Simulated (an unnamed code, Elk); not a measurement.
Be by two all-electron programs

```
Be
1.0
     3.74681    0.00000    0.00000
     0.00000    3.74681    0.00000
     0.00000    0.00000    2.28128
Be
4
Direct
  0.29741 0.29741 0.00000
  0.70259 0.70259 0.00000
  0.20259 0.79741 0.50000
  0.79741 0.20259 0.50000
```

Atom numbers follow the list: Be1, Be2, Be3, Be4.

The cell is the one relaxed in the Materials Project (mp-1008501), not relaxed further here; entries there can be hypothetical.

All numbers are computed: DFT, PBE, all-electron LAPW, scalar-relativistic (unnamed code); DFT, PBE, all-electron APW+lo, Dirac cores, scalar-relativistic bands (Elk 11.2.3 with local patches).

For LAPW: a Γ-centred 9×9×14 k mesh, Fermi–Dirac smearing of 0.05 eV, basis error target 1 meV/atom, no spin polarisation. Elk uses a Γ-centred 9×9×14 k mesh, Fermi–Dirac smearing of 0.0816 eV, R·Kmax = 8 on the mean sphere radius, lmax = 10.

Levels are in eV from the Fermi level of each run, named by the unnamed code's filling and matched by band index.

```csv
quantity,unnamed code,Elk,difference
"third level below zero at X (0.000, 0.500, 0.000)",-9.178,-9.175,+0.003
"highest filled level at X (0.000, 0.500, 0.000)",-2.639,-2.637,+0.002
"lowest empty level at X (0.000, 0.500, 0.000)",1.498,1.507,+0.009
"highest filled level at Z (0.000, 0.000, 0.500)",-5.794,-5.791,+0.003
"lowest empty level at Z (0.000, 0.000, 0.500)",1.024,1.031,+0.007
"third empty level at Z (0.000, 0.000, 0.500)",1.830,1.839,+0.009
"third level below zero at Γ (0.000, 0.000, 0.000)",-4.378,-4.374,+0.004
"highest filled level at Γ (0.000, 0.000, 0.000)",-1.012,-1.008,+0.004
"lowest empty level at Γ (0.000, 0.000, 0.000)",4.849,4.863,+0.014
```

Q: How closely do the listed levels (all under 8 eV) agree, and where least?

A: On average within 6 meV; the largest difference is 14 meV, for the lowest empty level at Γ (0.000, 0.000, 0.000). Mesh, smearing or basis can differ between the runs, so the differences give a measure of numerical error and don't rank the programs.

Wall times with 4 atoms in the input: unnamed code, 5.8 s, on one thread of Intel Xeon 6975P-C (Granite Rapids). The hosts were shared, so the times are rough. The unnamed code was a development build.
